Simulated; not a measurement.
Here is a calculation.

input.yaml

```yaml
crystal:
  lattice:
    - [0.0, 2.583, 2.583]
    - [2.583, 0.0, 2.583]
    - [2.583, 2.583, 0.0]
  atoms:
    - { symbol: Sc, position: [0.5, 0.5, 0.5] }
    - { symbol: S, position: [0.0, 0.0, 0.0] }
kpoints:
  mp_grid: { grid: [9, 9, 9] }
  band_path:
    path:
      - [0.0, 0.0, 0.0]
      - [0.5, 0.0, 0.5]
      - [0.5, 0.25, 0.75]
      - [0.375, 0.375, 0.75]
      - [0.0, 0.0, 0.0]
      - [0.5, 0.5, 0.5]
      - [0.625, 0.25, 0.625]
      - [0.5, 0.25, 0.75]
    npoints: 12
scf:
  occupations: { method: fermi_dirac, width: 0.05 }
hamiltonian:
  xc: pbesol
  pseudopotentials: { kind: all_electron, lapw: { basis_error: 0.001 } }
output:
  forces: true
  stress: true
  eigenvalues: true
```

Potentials or basis: all-electron LAPW, scalar-relativistic.

Launch:

```sh
$ dft run input.yaml --threads 1 --pin off --max-ram 3072MiB --backend cpu --events-out ev --progress --plain --runs-dir out
```

(1) Estimate the band gap along the path.

(2) Estimate the pressure.

Answers

(1) none (metal or under the smearing width).

(2) -1.2 GPa.

The PBEsol band structure behind this (2 atoms in its input) took 11 s of wall time on one thread of Arm Neoverse V1, with a peak memory of 0.28 GiB. The host was shared, so the time is rough. The program was a development build.
